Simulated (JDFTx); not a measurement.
# TlCl (Pm-3m) in JDFTx: single point with PBEsol

Aim: the single point of TlCl with PBEsol.

Program: JDFTx 1.7.0 (patched build). These are calculated values, not measurements. Logs are shortened: lines on timing, memory, paths and dates and some standing lists are left out, and cuts for length are marked. The log counts tension as positive stress, the text compression.

### Step 1. The crystal as given

It takes space group Pm-3m (No. 221, cubic). The conventional cell has a = 3.834 Å, b = 3.834 Å, c = 3.834 Å, α = 90.00°, β = 90.00°, γ = 90.00°. Tl (site symmetry m-3m) has 8 Cl at 3.32 Å as nearest neighbours. Cl (site symmetry m-3m) has 8 Tl at 3.32 Å as nearest neighbours.

### Step 2. Single point, PBEsol

Input file TlCl.in:

```
lattice \
    7.2452099618     0.0000000000     0.0000000000 \
    0.0000000000     7.2452099618     0.0000000000 \
    0.0000000000     0.0000000000     7.2452099618
coords-type Lattice
ion Tl     0.0000000000     0.0000000000     0.0000000000 1
ion Cl     0.5000000000     0.5000000000     0.5000000000 1

ion-species pseudo/Tl.upf
ion-species pseudo/Cl.upf
elec-cutoff 31 248
elec-ex-corr gga-PBEsol
kpoint-folding 7 7 7
elec-smearing Fermi 0.0018374661
elec-n-bands 16
electronic-SCF nIterations 100 energyDiffThreshold 1e-09
electronic-minimize nIterations 30 energyDiffThreshold 1e-7
converge-empty-states yes
forces-output-coords Cartesian

dump-name run.$VAR
dump End Ecomponents EigStats BandEigs Kpoints Forces Stress ElecDensity Dtot KEdensity
```

Potentials or basis: PseudoDojo-SR-PBEsol-0.4.1-standard with smoothed tails.

Run with:

```bash
jdftx -c 1 -i TlCl.in -o TlCl.out
```

The log of the run:

```text
*************** JDFTx 1.7.0 (patched build) ***************

[... 9 lines left out ...]
---------- Initializing the Grid ----------
R =
[      7.24521            0            0  ]
[            0      7.24521            0  ]
[            0            0      7.24521  ]
unit cell volume = 380.323
G =
[   0.867219          0          0  ]
[          0   0.867219          0  ]
[          0          0   0.867219  ]
Minimum fftbox size, Smin = [  52  52  52  ]
Chosen fftbox size, S = [  54  54  54  ]

---------- Initializing tighter grid for wavefunction operations ----------
R =
[      7.24521            0            0  ]
[            0      7.24521            0  ]
[            0            0      7.24521  ]
unit cell volume = 380.323
G =
[   0.867219          0          0  ]
[          0   0.867219          0  ]
[          0          0   0.867219  ]
Minimum fftbox size, Smin = [  40  40  40  ]
Chosen fftbox size, S = [  40  40  40  ]

---------- Exchange Correlation functional ----------
Initalized PBEsol GGA exchange.
Initalized PBEsol GGA correlation.

---------- Setting up pseudopotentials ----------
Width of ionic core gaussian charges (only for fluid interactions / plotting) set to 0

Reading pseudopotential file 'pseudo/Tl.upf':
  'Tl' pseudopotential, 'PBESOL' functional
  Generated using ONCVPSP code by D. R. Hamann
  13 valence electrons, 3 orbitals, 6 projectors, 1001 radial grid points, with lMax = 2
    5D    l: 2   occupation: 10.0   eigenvalue: -0.568842
    6S    l: 0   occupation:  2.0   eigenvalue: -0.352669
    6P    l: 1   occupation:  1.0   eigenvalue: -0.086772
  Core radius for overlap checks: 2.46 bohrs.

Reading pseudopotential file 'pseudo/Cl.upf':
  'Cl' pseudopotential, 'PBESOL' functional
  Generated using ONCVPSP code by D. R. Hamann
  7 valence electrons, 2 orbitals, 6 projectors, 1001 radial grid points, with lMax = 2
    3S    l: 0   occupation:  2.0   eigenvalue: -0.757712
    3P    l: 1   occupation:  5.0   eigenvalue: -0.314633
  Core radius for overlap checks: 1.71 bohrs.

Initialized 2 species with 2 total atoms.

Folded 1 k-points by 7x7x7 to 343 k-points.

---------- Setting up k-points, bands, fillings ----------
Reduced to 20 k-points under symmetry.
Computing the number of bands and number of electrons
Calculating initial fillings.
nElectrons:  20.000000   nBands: 16   nStates: 20

----- Setting up reduced wavefunction bases (one per k-point) -----
average nbasis = 3133.980 , ideal nbasis = 3135.375

---------- Setting up ewald sum ----------
Optimum gaussian width for ewald sums = 2.575072 bohr.
Real space sum over 1331 unit cells with max indices [  5  5  5  ]
Reciprocal space sum over 2197 terms with max indices [  6  6  6  ]

---------- Allocating electronic variables ----------
Initializing wave functions:  linear combination of atomic orbitals
Note: number of bands (16) exceeds available atomic orbitals (13)
Tl pseudo-atom occupations:   s ( 2 )  p ( 1 )  d ( 10 )
Cl pseudo-atom occupations:   s ( 2 )  p ( 5 )
	FillingsUpdate:  mu: +0.269145094  nElectrons: 20.000000
LCAOMinimize: Iter:   0  F: -65.8101366372468135  |grad|_K:  3.598e-03  alpha:  1.000e+00
	FillingsUpdate:  mu: +0.251299081  nElectrons: 20.000000
LCAOMinimize: Iter:   1  F: -65.8281764327836356  |grad|_K:  9.073e-04  alpha:  3.926e-01  linmin: -2.765e-01  cgtest:  8.652e-01
LCAOMinimize: Encountered beta<0, resetting CG.
[... 7 lines of inner loops ...]
LCAOMinimize: Iter:   5  F: -65.8291757403169271  |grad|_K:  7.143e-08  alpha:  9.709e-01  linmin: -8.776e-03  cgtest:  5.644e-04
	FillingsUpdate:  mu: +0.246474860  nElectrons: 20.000000
LCAOMinimize: Iter:   6  F: -65.8291757403275284  |grad|_K:  1.718e-08  alpha:  8.693e-01  linmin:  1.211e-02  cgtest: -1.007e-01
LCAOMinimize: Converged (|Delta F|<1.000000e-06 for 2 iters).

-------- Electronic minimization -----------
Will mix electronic density at each iteration.
	FillingsUpdate:  mu: +0.246474860  nElectrons: 20.000000
	FillingsUpdate:  mu: +0.237720940  nElectrons: 20.000000
SCF: Cycle:  0   F: -65.843782321964468   dF: -1.461e-02   |Residual|: 4.121e-02   |deigs|: 1.357e-01
	FillingsUpdate:  mu: +0.233239677  nElectrons: 20.000000
SCF: Cycle:  1   F: -65.846740121101277   dF: -2.958e-03   |Residual|: 7.940e-03   |deigs|: 1.016e-02
	FillingsUpdate:  mu: +0.232236514  nElectrons: 20.000000
SCF: Cycle:  2   F: -65.846844614961938   dF: -1.045e-04   |Residual|: 1.731e-03   |deigs|: 2.205e-03
	FillingsUpdate:  mu: +0.232202751  nElectrons: 20.000000
SCF: Cycle:  3   F: -65.846848864050088   dF: -4.249e-06   |Residual|: 4.473e-04   |deigs|: 5.589e-04
	FillingsUpdate:  mu: +0.232142618  nElectrons: 20.000000
SCF: Cycle:  4   F: -65.846850090396146   dF: -1.226e-06   |Residual|: 1.271e-04   |deigs|: 2.421e-04
	FillingsUpdate:  mu: +0.232149185  nElectrons: 20.000000
SCF: Cycle:  5   F: -65.846850613521738   dF: -5.231e-07   |Residual|: 3.599e-05   |deigs|: 2.398e-04
	FillingsUpdate:  mu: +0.232151833  nElectrons: 20.000000
SCF: Cycle:  6   F: -65.846850816493429   dF: -2.030e-07   |Residual|: 1.145e-05   |deigs|: 1.352e-04
	FillingsUpdate:  mu: +0.232152198  nElectrons: 20.000000
SCF: Cycle:  7   F: -65.846850921282723   dF: -1.048e-07   |Residual|: 7.485e-06   |deigs|: 1.291e-04
	FillingsUpdate:  mu: +0.232154065  nElectrons: 20.000000
SCF: Cycle:  8   F: -65.846850949541675   dF: -2.826e-08   |Residual|: 6.129e-06   |deigs|: 6.408e-05
	FillingsUpdate:  mu: +0.232153581  nElectrons: 20.000000
SCF: Cycle:  9   F: -65.846850965087000   dF: -1.555e-08   |Residual|: 1.571e-06   |deigs|: 9.307e-05
	FillingsUpdate:  mu: +0.232153577  nElectrons: 20.000000
SCF: Cycle: 10   F: -65.846850969058508   dF: -3.972e-09   |Residual|: 1.649e-06   |deigs|: 3.959e-05
	FillingsUpdate:  mu: +0.232153708  nElectrons: 20.000000
SCF: Cycle: 11   F: -65.846850971410419   dF: -2.352e-09   |Residual|: 1.436e-06   |deigs|: 5.525e-05
	FillingsUpdate:  mu: +0.232154046  nElectrons: 20.000000
SCF: Cycle: 12   F: -65.846850971933549   dF: -5.231e-10   |Residual|: 2.623e-07   |deigs|: 2.550e-05
	FillingsUpdate:  mu: +0.232154053  nElectrons: 20.000000
SCF: Cycle: 13   F: -65.846850972225070   dF: -2.915e-10   |Residual|: 3.972e-07   |deigs|: 3.857e-05
SCF: Converged (|Delta E|<1.000000e-09 for 2 iters).

Setting wave functions to eigenvectors of Hamiltonian
Converging empty states (this may take a while):
EmptyStates: None of the convergence criteria satisfied.
|deigs|: 7.270e-04

# Stress tensor in Cartesian coordinates [Eh/a0^3]:
[  4.69175e-05            0            0  ]
[            0  4.69175e-05            0  ]
[            0            0  4.69175e-05  ]

# Ionic positions in lattice coordinates:
ion Tl   0.000000000000000   0.000000000000000   0.000000000000000 1
ion Cl   0.500000000000000   0.500000000000000   0.500000000000000 1

# Forces in Cartesian coordinates:
force Tl  -0.000000000000000   0.000000000000000   0.000000000000000 1
force Cl  -0.000000000000000  -0.000000000000000  -0.000000000000000 1

# Energy components:
   Eewald =      -52.7578359428211741
       EH =       13.8105063708346307
     Eloc =      -43.3582899413480405
      Enl =       -8.3233842570082999
      Exc =      -23.4274410123086199
 Exc_core =       11.2689346320952879
       KE =       36.9406591783312663
-------------------------------------
     Etot =      -65.8468509722249564
       TS =        0.0000000000001077
-------------------------------------
        F =      -65.8468509722250701

IonicMinimize: Iter:   0  F: -65.846850972225070  |grad|_K:        nan
IonicMinimize: None of the convergence criteria satisfied after 0 iterations.

#--- Lowdin population analysis ---
# oxidation-state Tl +0.292
# oxidation-state Cl -0.264

Dumping 'run.eigStats' ...
	eMin: -0.311485 at state 0 ( [ +0.000000 +0.000000 +0.000000 ] spin 0 )
	HOMO: +0.187545 at state 3 ( [ +0.000000 +0.000000 +0.428571 ] spin 0 )
	mu  : +0.232154
	LUMO: +0.276536 at state 3 ( [ +0.000000 +0.000000 +0.428571 ] spin 0 )
	eMax: +0.685810 at state 1 ( [ +0.000000 +0.000000 +0.142857 ] spin 0 )
	HOMO-LUMO gap: +0.088992
	Optical gap  : +0.088992 at state 3 ( [ +0.000000 +0.000000 +0.428571 ] spin 0 )
WARNING: the last solve of the electrons (or of bands or displaced states from it) ended unconverged.
Done!
[note: mu as printed may lie anywhere between the filled and the empty levels]
```

It took 49 s on 1 thread of Arm Neoverse V2, shared host; peak memory 0.1 GiB.

Results:

* Free energy: -1791.7841 eV
* Pressure: -1.4 GPa
* Band gap on the k mesh: 2.42 eV, direct
* Loewdin charges: Tl +0.29; Cl -0.26 e

Caveat: the empty levels aren't tightly converged; spin-orbit coupling is left out, which as a rule narrows the gap of such compounds by several tenths of an eV; an odd mesh through Γ misses points on the zone boundary, where band edges often lie.
